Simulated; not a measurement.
# Charge transition levels of the Al interstitial in AlP, term by term

Computed with DFT PBE, scalar-relativistic, plane waves, PAW. Settings: 420 eV cutoff, 2×2×2 k-mesh, shifted by half a step, Gaussian smearing of 0.01 eV, collinear spin in charge 0, +2 alone.

Host crystal, relaxed:

```yaml
crystal:
  lattice:
    - [0.00000, 2.75367, 2.75367]
    - [2.75367, 0.00000, 2.75367]
    - [2.75367, 2.75367, 0.00000]
  atoms:
    - { symbol: Al, position: [0.00000, 0.00000, 0.00000] }
    - { symbol: P, position: [0.75000, 0.75000, 0.75000] }
```

The Al interstitial was set at (0.250, 0.250, 0.250) of the host cell, in a supercell of 32 sites (668 Å³), relaxed at fixed cell in each charge q, from a start with the atoms near it displaced at random. The host's Kohn–Sham gap is 1.63 eV and its static dielectric constant 10.4 (mean). For each charge: the supercell's free energy over the neutral one with q electrons exchanged at the valence band top, F(q) − F(0) + qE_v; the image-charge term; and the term that aligns the potential far from the defect with the host's.

```json
{"q": "+3", "F(q) − F(0) + qE_v (eV)": "-4.958", "image charge (eV)": "2.062", "alignment (eV)": "0.371"}
{"q": "+2", "F(q) − F(0) + qE_v (eV)": "-3.724", "image charge (eV)": "0.916", "alignment (eV)": "0.346"}
{"q": "+1", "F(q) − F(0) + qE_v (eV)": "-2.375", "image charge (eV)": "0.229", "alignment (eV)": "0.226"}
{"q": "0", "F(q) − F(0) + qE_v (eV)": "0.000", "image charge (eV)": "0.000", "alignment (eV)": "0.000"}
```

Q: Add the terms and find the levels between neighbouring charges, ε(q/q′) = [A(q′) − A(q)]/(q − q′), with and without the two corrections.

A: A(q): -2.525 eV for +3, -2.462 eV for +2, -1.921 eV for +1, 0.000 eV for 0.
```json
{"level": "(+3/+2)", "corrected (eV over E_v)": "0.06", "uncorrected (eV)": "1.23"}
{"level": "(+2/+1)", "corrected (eV over E_v)": "0.54", "uncorrected (eV)": "1.35"}
{"level": "(+1/0)", "corrected (eV over E_v)": "1.92", "uncorrected (eV)": "2.38"}
```

As a check, a point charge in a simple cubic cell of this volume has q²αe²/(2εL) = 0.225 q² eV (e² = 14.40 eV Å, α = 2.837, L = 8.74 Å); the shape of the real cell can change it somewhat. The term grows as q², so it pushes donor levels down and acceptor levels up. The program doubts the alignment for q = +2, +1, so levels beside it are uncertain by about that term.

Q: Which of these charges is lowest with the Fermi level at the valence band top, at mid-gap and at the conduction band bottom?

A: The line A(q) + qE_F that lies lowest gives the charge: +3 at E_F = 0.00 eV, +1 at E_F = 0.82 eV, +1 at E_F = 1.63 eV. (+1/0) falls outside this Kohn–Sham gap, so the change of charge isn't reached within it; the real gap is usually wider and may hold a localised level, while a level that comes from a carrier in the host's bands only marks the band edge and moves with it. In charge +2, 0 the cell has partly filled levels, from a carrier spread over the host's bands, a defect level that the small cell broadens into a band, or a degenerate defect level, so the levels beside it are doubtful. In charge 0 the extra carrier may sit in the host's bands, sampled away from their edge; a term of -0.29 eV would put the level beside it at that edge (it also undoes corrections that don't apply to a spread carrier) and isn't included above. Without the alignment that the program doubts, the level (+3/+2) would lie at -0.28 eV, outside the gap, so these runs don't decide whether the defect changes charge there. Charges beyond those computed could lie lower near the band edges.

Q: The neutral defect forms at 3.78 eV with atoms taken from and returned to the elements. What are the formation energies at those three Fermi levels, and what share of sites would hold the defect at 1200 K with E_F at mid-gap, if the host still stood at that temperature?

A: E_f = E_f(0) + A(q) + qE_F = 1.26, 2.68, 3.49 eV. In the dilute limit the share is exp(−E_f/k_BT) = exp(−2.676/0.1034) = 5.8×10⁻¹², leaving out degeneracy and vibrational entropy. This is the Al-rich limit; a poorer supply of Al, or a competing compound of it, raises E_f. The small cell and the narrow Kohn–Sham gap leave errors of tenths of an eV or more, which change the share by orders of magnitude.

The interstitial acts as a donor, and at mid-gap the +1 charge comes out lowest of those computed, though its margin over +2, about 0.3 eV, is no larger than the likely errors. This fits the valence shell of Al: the single 3p electron is readily given up to the conduction band, while the more tightly bound 3s pair stays on the atom as Al⁺. The (+1/0) result therefore probably reflects a carrier in the host's band rather than a deep 3p level. Removing the 3s electrons would lead towards closed-shell Al³⁺, which the polarisable lattice screens well, but how far this goes in p-type material remains open. The image-charge term provides most of the downward shift of the two lower levels and of their separation, so neither is a direct measure of 3s binding or of repulsion within the pair.

The formation energy falls as the Fermi level drops, so the defect would tend to compensate acceptors, most strongly under Al-rich conditions. The starting site has Al nearest neighbours; the tetrahedral site surrounded by P, which may suit a highly charged cation better, isn't compared.

Run times: 7 of the runs behind this took 1.9 s to 4 min of wall time each (median 50 s), on 1 to 4 threads of Arm Neoverse V1 or Intel Xeon Platinum 8488C (Sapphire Rapids), where recorded. For example: PBE single point (32 atoms), 3.9 s on 4 threads; PBE relaxation (4 runs, 33 atoms), 50 s to 4 min each on 4 threads. Launch command of the longest: `dft run input.yaml --threads 4 --pin off --max-ram 10240MiB --backend cpu --events-out ev --progress --plain --runs-dir out`. Each time covers all that its run computed. Some machines were shared with other jobs. The program was a development build.
